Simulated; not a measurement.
Rb2MoO4, relaxation

The input file (plane waves):

```yaml
crystal:
  lattice:
    - [0.0, 6.268996, 0.0]
    - [6.426898, -3.134498, 0.0]
    - [3.40203, 0.0, -7.087885]
  atoms:
    - { symbol: Mo, position: [0.174, 0.348, 0.773] }
    - { symbol: Mo, position: [0.826, 0.652, 0.227] }
    - { symbol: Rb, position: [0.515, 0.03, 0.763] }
    - { symbol: Rb, position: [0.485, 0.97, 0.237] }
    - { symbol: O, position: [0.336, 0.672, 0.623] }
    - { symbol: O, position: [0.664, 0.328, 0.377] }
    - { symbol: O, position: [0.084, 0.168, 0.649] }
    - { symbol: O, position: [0.916, 0.832, 0.351] }
    - { symbol: Rb, position: [0.848, 0.696, 0.731] }
    - { symbol: Rb, position: [0.152, 0.304, 0.269] }
    - { symbol: O, position: [0.38, 0.282, 0.926] }
    - { symbol: O, position: [0.098, 0.718, 0.074] }
    - { symbol: O, position: [0.62, 0.718, 0.074] }
    - { symbol: O, position: [0.902, 0.282, 0.926] }
  symmetry: { tolerance: 0.0003 }
kpoints:
  mp_grid: { grid: [4, 4, 4], shift: [0, 0, 0] }
magnetization:
  spin_polarized: false
scf:
  occupations: { method: fermi_dirac }
  lower_state_search: "off"
hamiltonian:
  pseudopotentials: { kind: paw }
  xc: pbe
basis:
  ecutwfc: 420
  fft_grid_basis: typed
relax:
  max_steps: 80
  cell: { p_target: 0.0 }
output:
  forces: true
  stress: true
  eigenvalues: true
  populations: true
  elf: true
  write_potential: true
  volumetric_format: npy
  dos:
    e_range: [-12, 8]
    de: 0.05
    projected: { site_lists: { Mo: [Mo], O: [O], Rb: [Rb] } }
  bader: false
checkpoint:
  read: saved_state
```

The command:

```bash
dft run input.yaml --threads 2 --pin off --max-ram 3584MiB --backend cpu --events-out ev --progress --plain --runs-dir out
```

Origin of the cell: a database entry, scaled a little.

The smearing width isn't typed, so it takes its default of 0.1 eV.

The saved state is a converged single point of the same cell.

Steps («new basis» is an SCF on plane waves selected anew at the same cell):

| step | ΔF (meV/atom) | max force component (eV/Å) | P (GPa) | volume (Å³) | SCF iterations | step was |
| --- | --- | --- | --- | --- | --- | --- |
| 1 | 0.0 | 2.893 | -5.08 | 285.57 | 7 | accepted |
| 2 | -63.0 | 1.304 | -0.66 | 308.12 | 9 | accepted |
| 3 | -72.2 | 0.166 | -0.03 | 298.76 | 8 | accepted |
| 4 | -73.5 | 0.085 | 0.13 | 296.24 | 8 | accepted |
| 5 | -73.4 | 0.010 | 0.00 | 297.41 | 7 | accepted |
| 6 | -73.4 | 0.010 | 0.00 | 297.28 | 8 | accepted |
| 7 | -73.4 | 0.001 | 0.00 | 297.30 | 7 | accepted |
| 8 | -75.6 | 0.001 | 0.17 | 297.30 | 8 | new basis |
| 9 | -75.4 | 0.012 | 0.03 | 299.02 | 7 | accepted |
| 10 | -75.4 | 0.016 | 0.00 | 299.34 | 7 | accepted |
| 11 | -75.4 | 0.001 | 0.00 | 299.37 | 6 | accepted |
| 12 | -75.7 | 0.001 | 0.01 | 299.37 | 5 | new basis |

The starting structure.

Space group C2/m (No. 12); the run's cell has a = 6.269 Å, b = 7.151 Å, c = 7.862 Å, α = 67.11°, β = 90.00°, γ = 116.00°. Shortest distances: Mo–O 1.81 Å, O–Rb 2.73 Å, O–O 2.98 Å, Rb–Rb 3.58 Å.

After:

Space group C2/m (No. 12); the run's cell has a = 6.396 Å, b = 7.249 Å, c = 8.001 Å, α = 66.88°, β = 90.00°, γ = 116.18°. Shortest distances: Mo–O 1.78 Å, O–Rb 2.88 Å, O–O 2.88 Å.

```
CELL_PARAMETERS angstrom
0.00000 6.39579 0.00000
6.50537 -3.19790 -0.02573
3.47195 0.00000 -7.20881
ATOMIC_POSITIONS crystal
Mo 0.17671 0.35343 0.77391
Mo 0.82329 0.64657 0.22609
Rb 0.51392 0.02784 0.76156
Rb 0.48608 0.97216 0.23844
O 0.32695 0.65391 0.62771
O 0.67305 0.34609 0.37229
O 0.09569 0.19139 0.64265
O 0.90431 0.80861 0.35735
Rb 0.84365 0.68731 0.74877
Rb 0.15635 0.31269 0.25123
O 0.37149 0.28718 0.91603
O 0.08430 0.71282 0.08397
O 0.62851 0.71282 0.08397
O 0.91570 0.28718 0.91603
```

* Free energy lowered by: 75.7 meV/atom
* Volume change: 4.83 %
* Final pressure: 0.01 GPa
* Relaxation steps listed: 12
* Formation energy (elements under the same functional, gases as molecules, uncorrected): -2.131 eV/atom
* Gap on the mesh: 4.35 eV

Caveats: the database entry stands far from equilibrium and may be faulty; the relaxation held the start's symmetry, so the end may be a saddle point.

The run took 3.4 min on 2 threads of Arm Neoverse V1, on a shared host, peak memory 0.83 GiB, from a saved density.
